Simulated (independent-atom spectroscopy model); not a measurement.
# Ag₂TeS₃: microprobe k-ratios

Material: Ag₂TeS₃, density 5.313 g/cm³ (from a cell in the Crystallography Open Database). Simulated microprobe data: single-scattering Monte Carlo (8000 tracks, Dirac elastic cross sections, Joy-Luo stopping), k-ratios against notional pure-element standards, absorption on the way out, no fluorescence or Coster-Kronig feeding. H to Be give no line.

Beam 25 keV at normal incidence, take-off angle 52.5°.

| line | mass share (%) | k-ratio | k / mass fraction | escaping fraction | mean depth (nm) |
| --- | --- | --- | --- | --- | --- |
| Ag Lα | 49.1 | 0.431 | 0.88 | 0.71 | 750 |
| Te Lα | 29.0 | 0.213 | 0.73 | 0.67 | 730 |
| S Kα | 21.9 | 0.190 | 0.87 | 0.65 | 770 |

Run: 0.81 s of CPU time on 1 thread of Intel(R) Xeon(R) Processor @ 2.60GHz (shared host), peak memory 0.87 GiB. The time includes the standards where they had not yet been cached.
